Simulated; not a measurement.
Take a crystal in which Se has been replaced by Te on all its sites, with the cell rescaled by a rough guess (in some cases also distorted within its space group) and nothing relaxed:

```
CELL_PARAMETERS angstrom
4.07698 0.00000 0.00000
0.00000 4.07698 0.00000
0.00000 0.00000 5.75899
ATOMIC_POSITIONS crystal
Zn 0.50000 0.00000 0.76306
Zn 0.00000 0.50000 0.23694
Te 0.00000 0.00000 0.50000
S 0.50000 0.50000 0.00000
```

The calculation used DFT PBE, scalar-relativistic, plane waves, PAW.

Plane waves to 420 eV, a k mesh through Γ of 8×8×6 on the computed 4-atom cell and Gaussian smearing (0.02 eV); no spin polarisation.

(1) What pressure does the cell carry?

(2) Is it a metal on this mesh?

(3) What is its energy against the elements in their standard states?

Spin-orbit coupling is left out, which matters for the bands of heavy elements.

## Answers

(1) The pressure is 2.3 GPa (positive in compression), so the cell would expand.

(2) No: the gap is 1.33 eV, the least direct gap 1.33 eV.

(3) -0.554 eV/atom at this unrelaxed geometry, with the elements in the same functional.

Timing: 4 timed runs behind this (inputs of 2 to 32 atoms) needed 8.4 to 25 s of wall time each, on 1 to 10 threads of Intel Xeon Platinum 8259CL (Skylake/Cascade Lake), where recorded. Of these: PBE single point, 8.4 s on one thread. Some hosts were shared with other jobs. The program was a development build.
